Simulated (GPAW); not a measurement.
Runs of GPAW 26.7.0 on ZnCdSe2. Symmetry: P-4m2, No. 115, tetragonal system. Conventional cell: a = 4.150 Å, b = 4.150 Å, c = 5.962 Å, α = 90.00°, β = 90.00°, γ = 90.00°. Cd (site symmetry -4m2) is surrounded by 4 Se at 2.64 Å. Around Se (site symmetry 2mm) lie 2 Zn at 2.47 Å and 2 Cd at 2.64 Å. Around Zn (site symmetry -4m2) lie 4 Se at 2.47 Å. The cell comes from a database or a generator and needn't be the stable form of this composition.

| level | potentials or basis | eigensolver | gap on the mesh (eV) | pressure (GPa) | largest force (eV/Å) |
| --- | --- | --- | --- | --- | --- |
| PBEsol | PAW data sets generated in the run's folder for this functional, pw | - | 0.66 | -1.4 | 0.07 |
| PBE | GPAW PAW data sets (gpaw-data 1.2.1), pw | - | 0.78 | 1.6 | (d) |
| BLYP | PAW data sets generated in the run's folder for this functional, pw | davidson | 0.72 | 4.5 | 0.02 |
| r2SCAN | GPAW PAW data sets (gpaw-data 1.2.1), pw | - | 1.28 | (b) | (c) |
| LDA | the program's PAW data sets (release 1.2.1) made for this functional, pw | - | 0.52 | (a) | 0.07 |

Alike in all rows: task band structure; no spin polarisation; cell as given; k mesh 5 × 5 × 4; cutoff (eV) 600; smearing fermi-dirac 0.05 eV.

Fill in the values left out.

(a) -3.5; (b) -0.3; (c) 0.01; (d) 0.06.

Caveats: the PAW data sets were made with another functional, which shifts forces and pressure a little (some runs).

A k mesh can miss the band edges, and the runs leave out spin-orbit coupling on Cd, Se.

Wall time of the runs with 4 atoms in the input: LDA band structure, 3.7 min; PBE band structure, 3.7 min; PBEsol band structure, 3.8 min; BLYP band structure, 4.6 min; r2SCAN band structure, 10 min. They ran on one thread of Arm Neoverse V1. This isn't a like-for-like benchmark. The hosts were shared with other jobs.
